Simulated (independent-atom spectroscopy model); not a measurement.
## Photoelectron survey of BaZnSO

Material: BaZnSO, density 5.347 g/cm³ (from a cell in the Crystallography Open Database). Peak areas are calculated for a homogeneous solid (computed cross sections, dipole angular factors, TPP-2M paths, tabulated binding energies of the elements, no chemical shifts). The TPP-2M gap parameter is set to 0, which shortens the paths if the solid is an insulator. Listed are full shells bound by more than 14 eV, with kinetic energy above 150 eV and area above 1 % of the strongest (a doublet is listed only if both partners pass the cuts on binding and kinetic energy, and then whole if its stronger partner passes 1 %); Auger lines and the 2s levels of N, O and F are left out, and shallow levels are bands in real solids.

Conditions: photon energy 1486.7 eV, 54.7° between source and analyser.

Peaks as binding energy (eV) (assignment, relative intensity): 14.8 (Ba 5p3/2, 2.7), 17.0 (Ba 5p1/2, 1.4), 30.3 (Ba 5s, 1.4), 88.6 (Zn 3p3/2, 12.3), 89.9 (Ba 4d5/2, 22.7), 91.4 (Zn 3p1/2, 6.4), 92.6 (Ba 4d3/2, 15.8), 139.8 (Zn 3s, 6.7), 162.5 (S 2p3/2, 7.0), 163.6 (S 2p1/2, 3.6), 178.6 (Ba 4p3/2, 17.0), 192.0 (Ba 4p1/2, 8.3), 230.9 (S 2s, 8.8), 253.5 (Ba 4s, 6.8), 532.0 (O 1s, 14.4), 780.5 (Ba 3d5/2, 100.0), 795.7 (Ba 3d3/2, 68.1), 1021.8 (Zn 2p3/2, 55.4), 1044.9 (Zn 2p1/2, 27.6), 1063.0 (Ba 3p3/2, 32.9), 1137.0 (Ba 3p1/2, 13.3), 1196.2 (Zn 2s, 12.7), 1293.0 (Ba 3s, 6.7).

Task: How do the shares of the listed intensity compare with the atomic fractions?

Result: Ba: 65.7 % of the intensity, 25.0 % of the atoms; Zn: 26.8 % of the intensity, 25.0 % of the atoms; S: 4.3 % of the intensity, 25.0 % of the atoms; O: 3.2 % of the intensity, 25.0 % of the atoms. Subshell cross sections and mean free paths differ from peak to peak.
